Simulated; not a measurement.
**Ta₂Sn₂O₇: field gradients at two levels of theory**

Cell: a structure deposited in the COD, its atoms then relaxed with PBE in this cell.

Space group Fd-3m:1 (No. 227); a = 10.4700 Å.

```csv
site,Wyckoff,site symmetry,x,y,z
Ta,16d,.-3m,0.1250,0.1250,0.6250
Sn,16c,.-3m,0.6250,0.6250,0.1250
O9,8a,-43m,0.5000,0.5000,0.0000
O11,48f,2.mm,0.1912,0.5000,0.0000
```

One atom of each set is listed; the run and its k-mesh use a cell of 22 atoms with edges of 7.40, 7.40, 7.40 Å.

First run. The numbers come from a DFT calculation (PBE, plane waves and PAW, scalar-relativistic, 420 eV cutoff, Γ-centred 4×4×4 k-points, Fermi–Dirac smearing 0.01 eV).

```json
{"site": "Ta", "V_zz (10²¹ V/m²)": "5.42", "η": "0.00"}
{"site": "Sn", "V_zz (10²¹ V/m²)": "-26.1", "η": "0.00"}
{"site": "O11", "V_zz (10²¹ V/m²)": "0.28", "η": "0.33"}
```

Second run. The same atoms and settings, except that the functional is r2SCAN and the cutoff is 500 eV.

Q: What does the second run give?

A: 

```csv
site,V_zz,η,change of V_zz
Ta,5.35,0.00,-0.07
Sn,-25.0,0.00,+1.08
O11,-0.26,0.54,–
```

The largest change of V_zz along a kept axis is on Sn, from -26.1 to -25.0. In per cent, |V_zz| changes by -1 on Ta, -4 on Sn (all sites that start above 0.5). On O11 the largest principal value lies along another axis in the second run, so the two V_zz can't be compared directly. Sites without a gradient aren't listed. Isomer shifts (Sn against SnO₂, from the density at the nucleus and a line fitted to measured compounds for each functional; the lines scatter by about 0.1 mm/s, so smaller changes between functionals mean little): Sn 4.24 → 4.33 mm/s.

Without spin–orbit coupling the gradients at and beside Ta can be off by some per cent, at some sites by more.
For the first run: At this cell the PBE pressure is 12 GPa, so with PBE the cell would grow if it were relaxed. The entry's cell may itself be off. With these PAW files V_zz is typically within 2 to 3 % of all-electron values, but misses above 10 % occur on Ta.
For the second run: At this cell the r2SCAN pressure is 7 GPa, so with r2SCAN the cell would grow if it were relaxed. With these PAW files V_zz is typically within 2 to 3 % of all-electron values, but misses above 10 % occur on Sn, Ta.

Run times: of two timed runs behind this (inputs of 22 atoms), the shorter took 32 s of wall time and the longer 39 s, on 4 threads of Arm Neoverse N1. Launch command: `dft run input.yaml --threads 4 --pin off --max-ram 8192MiB --backend cpu --events-out ev --progress --plain --runs-dir out`. The hosts were shared with other jobs. The program was a development build.
